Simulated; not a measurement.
CdIn₂O₄ and a denser form

Level of theory: DFT PBE, scalar-relativistic, plane waves, PAW. All cells share a 420 eV cutoff and Γ-centred k meshes spaced at most about 0.3 Å⁻¹ (2π included). No spin polarisation.

These are static total energies at zero pressure. All cells are relaxed at this level.

```
form      space group                        conventional cell  V (Å³/atom)  E over A (meV/atom)
   A  Fd-3m (No. 227)                              a = 9.316 Å        14.44                    0
   B    Cmcm (No. 63)  a = 3.215 Å, b = 10.664 Å, c = 10.613 Å        12.99                   93
```

Q: Estimate the pressure at which B overtakes A in enthalpy, neglecting compression.

A: With H = E + PV and fixed volumes, the enthalpies cross at P = ΔE/(V_A − V) for a denser form of volume V). For B: 0.093 eV / 1.45 Å³ = 0.0641 eV/Å³ = 10 GPa. (1 eV/Å³ = 160.2 GPa.) The more open form is usually the softer one, so ΔV shrinks under load and the true crossing tends to lie higher; dense phases that weren't computed may step in before it.

Q: How much more entropy per atom would B need to be favoured over A at 300 K and zero pressure?

A: ΔS = ΔE/T = 0.093 eV / 300 K, and with k_B = 8.617×10⁻⁵ eV/K that is 3.6 k_B per atom. Vibrational entropies of polymorphs differ by a few tenths of k_B per atom as a rule, so this is out of reach.

Origin: A, reached from a cell as deposited in COD, among other starts; B, invented.
